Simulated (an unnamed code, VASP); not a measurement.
**Two plane-wave programs on TiNi**

```
Ni Ti
1.0
     2.90280    0.00000    0.00000
     0.00000    4.13339    0.00000
    -0.64884    0.00000    4.65329
Ni Ti
2 2
Cartesian
  -0.0011 3.1000 0.8134
  2.2550 1.0333 3.8399
  1.5262 1.0333 1.3104
  0.7278 3.1000 3.3429
```

Change from the starting cell: volume scaled by 1.02.

Alike in both runs: task single point; functional PBE; k mesh 9 × 7 × 6; occupations fermi-dirac, width 0.05 eV; collinear spin, ferromagnetic start.

|  | VASP | unnamed code |
| --- | --- | --- |
| version | VASP 6.6.1 | unnamed code |
| potentials or method | VASP PAW PBE potentials, release 64 (Ni, Ti_sv) | unnamed-code PAW |
| plane-wave cutoff (eV) | 520 | 420 |
| valence electrons in the cell | 44 | 60 |

```csv
,VASP,unnamed code,unnamed code less VASP
gap on the k mesh at the Fermi level (eV),none,none,-
pressure (GPa),-2.4,-2.3,+0.09
largest component of the traceless stress (GPa),1.43,1.44,+0.008
rms of the force components (eV/Å),0.047,0.050,+0.0034
net moment per atom (μB),0.00,0.00,0.000
```

Atom by atom the forces differ by 0.004 eV/Å (rms over components). A gap of «none» marks a metal or a gap that the smearing closes. With one functional, cell and mesh, what is left measures potentials, basis and numerics. The two sets of potentials don't hold the same shells in valence.

Caveats: the starting moments weren't kept (unnamed code).

How long it took:

- unnamed code: 12 s of wall time on 2 threads of an Intel Xeon Platinum 8581C (Emerald Rapids), started by `dft run input.yaml --threads 2 --pin off --max-ram 5120MiB --backend cpu --events-out ev --progress --plain --runs-dir out`.

Each time is that of a single run on a host shared with other jobs, which can slow it. A time includes anything else that the run computed. The unnamed code was a development build. These times show the scale of the cost.
